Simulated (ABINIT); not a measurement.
# LiTaO3 (R3c) in ABINIT: band structure with PBE

Aim: the band structure of LiTaO3 with PBE.

All numbers are computed with ABINIT 10.8.3 (patched build); they aren't measurements. Logs are shortened: lines on timing, memory, paths and dates and some standing lists are left out, and cuts for length are marked. The log counts tension as positive stress, the text compression.

### 1 The crystal as given

The structure is trigonal, space group R3c (No. 161). The conventional cell has a = 5.154 Å, b = 5.154 Å, c = 13.783 Å, α = 90.00°, β = 90.00°, γ = 120.00°. Around Ta (site symmetry 3) lie 6 O at 1.91 to 2.07 Å. Around O (site symmetry 1) lie 2 Ta at 1.91 to 2.07 Å and 1 Li at 2.04 Å. Li (site symmetry 3) is surrounded by 6 O at 2.04 to 2.31 Å.

### 2 Band structure, PBE

run.abi

```
# Datasets: ground state, then fixed potential
ndtset 2

# Pseudopotentials
pp_dirpath "./"
pseudos "Ta.GGA_PBE-JTH.xml, O.GGA_PBE-JTH.xml, Li.GGA_PBE-JTH.xml"

# Structure
acell 3*1.0
rprim
     4.8698242232     2.8115943261     8.6820317252
    -4.8698242232     2.8115943261     8.6820317252
     0.0000000000    -5.6231886523     8.6820317252
ntypat 3
znucl 73 8 3
natom 10
typat 1 1 2 2 2 2 2 2 3 3
xred
     0.4991000000     0.4991000000     0.4991000000
     0.9991000000     0.9991000000     0.9991000000
     0.1363000000     0.7735700000     0.3807300000
     0.7735700000     0.3807300000     0.1363000000
     0.3807300000     0.1363000000     0.7735700000
     0.8807300000     0.2735700000     0.6363000000
     0.6363000000     0.8807300000     0.2735700000
     0.2735700000     0.6363000000     0.8807300000
     0.2192000000     0.2192000000     0.2192000000
     0.7192000000     0.7192000000     0.7192000000

# Plane-wave basis
ecut 23.0
pawecutdg 45.0
pawxcdev 0
pawovlp 30

# Exchange and correlation
ixc 11

# Bands and occupations
occopt 3
tsmear 0.05 eV

# SCF cycle
nstep 100

# Output
iomode 3
prtwf 0
prteig 0
prtebands 0
enunit 1
prtden1 1
prtvha1 1
prtvclmb1 1
prtpot1 1

# Dataset 1
kptopt1 1
ngkpt1 6 6 6
nshiftk1 1
shiftk1 0.0 0.0 0.0
nband1 41
tolvrs1 1.0e-9

# Dataset 2: bands along G-L-B1
iscf2 -2
getden2 1
nband2 47
nbdbuf2 4
tolwfr2 1.0e-11
kptopt2 -2
ndivsm2 5
prteig2 1
kptbounds2
     0.0000000000     0.0000000000     0.0000000000
     0.5000000000     0.0000000000     0.0000000000
     0.5000000000     0.2365818210    -0.2365818210
```

Potentials or basis: JTH PAW PBE v2.0.

Launch:

```bash
$ abinit run.abi > log 2>&1
```

run.abo:

```text
.Version 10.8.3 of ABINIT
 DATASET    1 : space group R3 c (#161); Bravais hR (rhombohedral)
================================================================================
 Values of the parameters that define the memory need for DATASET  1.
     intxc =       0    ionmov =       0      iscf =      17    lmnmax =      18
     lnmax =       6     mgfft =      48  mpssoang =       3    mqgrid =    3001
     natom =      10  nloc_mem =       2    nspden =       1   nspinor =       1
    nsppol =       1      nsym =       6    n1xccc =       1    ntypat =       3
    occopt =       3   xclevel =       2
       mpw =        3776          nfft =      110592          nkpt =          32
 PAW method is used; the additional fine FFT grid is defined by:
   mgfftf=        64    nfftf =    262144
================================================================================
================================================================================

 DATASET    2 : space group R3 c (#161); Bravais hR (rhombohedral)
================================================================================
 Values of the parameters that define the memory need for DATASET  2.
     intxc =       0    ionmov =       0      iscf =      -2    lmnmax =      18
     lnmax =       6     mgfft =      48  mpssoang =       3    mqgrid =    3001
     natom =      10  nloc_mem =       2    nspden =       1   nspinor =       1
    nsppol =       1      nsym =       6    n1xccc =       1    ntypat =       3
    occopt =       3   xclevel =       2
       mpw =        3773          nfft =      110592          nkpt =          12
 PAW method is used; the additional fine FFT grid is defined by:
   mgfftf=        64    nfftf =    262144
================================================================================
================================================================================

--------------------------------------------------------------------------------
------------- Echo of variables that govern the present computation ------------
--------------------------------------------------------------------------------
 -outvars: echo values of preprocessed input variables --------
            acell      1.0000000000E+00  1.0000000000E+00  1.0000000000E+00 Bohr
              amu      1.80947900E+02  1.59994000E+01  6.94100000E+00
             ecut      2.30000000E+01 Hartree
           enunit           1
           getden1          0
           getden2          1
             iscf1         17
             iscf2         -2
[... 668 lines left out ...]
 -33.29440  -33.24432  -17.13972  -16.26197  -16.26114  -15.33591  -15.19850  -15.18707
  -4.47577   -4.38637   -4.36273   -4.04458   -4.01608   -3.72136   -2.14699   -2.09465
  -1.95456   -1.09135   -0.56605   -0.49732   -0.46571   -0.30772   -0.19885   -0.08380
   0.18018    0.19006    4.14576    4.16358    4.48796    6.16734    6.19107    6.64398
   7.32802    9.15157    9.19445   10.74573   11.69672   11.71279   12.87622
 kpt#   3, nband= 47, wtk=  1.00000, kpt=  0.1667  0.0000  0.0000 (reduced coord)
 -66.78186  -66.77756  -42.41547  -42.41287  -33.40075  -33.39994  -33.36750  -33.30088
 -33.30038  -33.25100  -17.05213  -16.21775  -16.21448  -15.40243  -15.29192  -15.25255
[... 53 lines left out ...]
 kpt#  11, nband= 47, wtk=  1.00000, kpt=  0.5000  0.1893 -0.1893 (reduced coord)
 -66.77969  -66.77969  -42.41412  -42.41412  -33.40602  -33.40602  -33.34000  -33.34000
 -33.26675  -33.26675  -16.46981  -16.46981  -15.86668  -15.86668  -15.42151  -15.42151
  -4.54060   -4.54060   -3.71626   -3.71626   -3.00768   -3.00768   -2.45587   -2.45587
  -1.72658   -1.72658   -1.13791   -1.13791   -0.75753   -0.75753   -0.41605   -0.41605
  -0.03453   -0.03453    4.61440    4.61440    5.52980    5.52980    6.21686    6.21686
   9.00277    9.00277   10.12851   10.12851   11.19603   11.19618   12.01228
 kpt#  12, nband= 47, wtk=  1.00000, kpt=  0.5000  0.2366 -0.2366 (reduced coord)
 -66.77970  -66.77970  -42.41420  -42.41420  -33.41048  -33.41048  -33.33978  -33.33978
 -33.26235  -33.26235  -16.49743  -16.49743  -15.86488  -15.86488  -15.38912  -15.38912
  -4.61034   -4.61034   -3.73848   -3.73848   -3.00923   -3.00923   -2.29539   -2.29539
  -1.57766   -1.57766   -1.28825   -1.28825   -0.80976   -0.80976   -0.44539   -0.44539
  -0.07188   -0.07188    4.67049    4.67049    5.51509    5.51509    6.25611    6.25611
   9.02471    9.02471   10.04910   10.04910   11.14401   11.14438   12.07574

== END DATASET(S) ==============================================================
================================================================================

 -outvars: echo values of variables after computation  --------
            acell      1.0000000000E+00  1.0000000000E+00  1.0000000000E+00 Bohr
           etotal1    -2.3041267218E+02
            fcart1    -1.0828927517E-19 -7.3595760665E-20  5.6691750673E-03
                      -1.0828927517E-19 -7.3595760665E-20  5.6691750673E-03
                      -4.6636779249E-03 -2.1036099634E-03 -1.5795315787E-03
                       5.1005929453E-04  5.0906685397E-03 -1.5795315787E-03
                       4.1536186303E-03 -2.9870585764E-03 -1.5795315787E-03
                      -5.1005929453E-04  5.0906685397E-03 -1.5795315787E-03
                      -4.1536186303E-03 -2.9870585764E-03 -1.5795315787E-03
                       4.6636779249E-03 -2.1036099634E-03 -1.5795315787E-03
                      -2.7303323875E-20  2.0789638705E-19 -9.3058033123E-04
                       8.1116893374E-20 -8.9440474482E-21 -9.3058033123E-04
            rprim      4.8698242232E+00  2.8115943261E+00  8.6820317252E+00
                      -4.8698242232E+00  2.8115943261E+00  8.6820317252E+00
                       0.0000000000E+00 -5.6231886523E+00  8.6820317252E+00
           strten1    -1.8227090569E-04 -1.8227090501E-04 -1.7519174668E-04
                       9.8251464559E-14  0.0000000000E+00  0.0000000000E+00
           xangst     -5.4011098235E-18 -2.6410998307E-11  6.8790952953E+00
                       1.8875371076E-16 -5.2870051749E-11  1.3770595291E+01
                      -1.6422447889E+00  2.2080909407E-01  5.9294465960E+00
                       1.0123486793E+00  1.3118211593E+00  5.9294465960E+00
                       6.2989610958E-01 -1.5326302535E+00  5.9294465960E+00
                       1.5646513190E+00 -1.7601048336E-01  8.2266132610E+00
                      -6.2989610958E-01  1.4430330319E+00  8.2266132610E+00
                      -9.3475520937E-01 -1.2670225486E+00  8.2266132610E+00
                      -1.1233892744E-18 -1.1599449641E-11  3.0212335979E+00
                       3.5650720229E-16 -3.8058242538E-11  9.9127335932E+00
             xred      4.9910000000E-01  4.9910000000E-01  4.9910000000E-01
                       9.9910000000E-01  9.9910000000E-01  9.9910000000E-01
                       1.3630000000E-01  7.7357000000E-01  3.8073000000E-01
                       7.7357000000E-01  3.8073000000E-01  1.3630000000E-01
                       3.8073000000E-01  1.3630000000E-01  7.7357000000E-01
                       8.8073000000E-01  2.7357000000E-01  6.3630000000E-01
                       6.3630000000E-01  8.8073000000E-01  2.7357000000E-01
                       2.7357000000E-01  6.3630000000E-01  8.8073000000E-01
                       2.1920000000E-01  2.1920000000E-01  2.1920000000E-01
                       7.1920000000E-01  7.1920000000E-01  7.1920000000E-01
 Calculation completed.
```

Wall time 6.7 min (1 thread of Arm Neoverse V2, shared host); peak memory 0.34 GiB.

What came out:

| Quantity | Value |
| --- | --- |
| Free energy | -6269.8482 eV |
| Pressure | 5.3 GPa |
| Largest force | 0.292 eV/Å |
| Band gap on the k mesh | 3.87 eV, indirect (least direct gap 3.89 eV) |
| Band gap along the path | 3.89 eV, direct |

Forces on the atoms (eV/Å):
```
Ta   0.000  0.000  0.292
Ta   0.000  0.000  0.292
O   -0.240 -0.108 -0.081
O    0.026  0.262 -0.081
O    0.214 -0.154 -0.081
O   -0.026  0.262 -0.081
O   -0.214 -0.154 -0.081
O    0.240 -0.108 -0.081
Li   0.000  0.000 -0.048
Li   0.000  0.000 -0.048
```

Levels at the corners of the path, in eV from the valence-band top:
```csv
point,band 32,band 33,band 34,band 35,band 36,band 37
Γ,-0.35,0.00,0.00,3.89,3.89,4.24
L,-0.33,-0.23,-0.23,4.68,4.68,5.35
B1,-0.67,-0.29,-0.29,4.45,4.45,5.29
```

Caveat: spin-orbit coupling is left out, which moves the levels of the heavy elements; the atomic spheres overlap. Expect the measured gap to be larger: semilocal functionals such as PBE lack the derivative discontinuity.
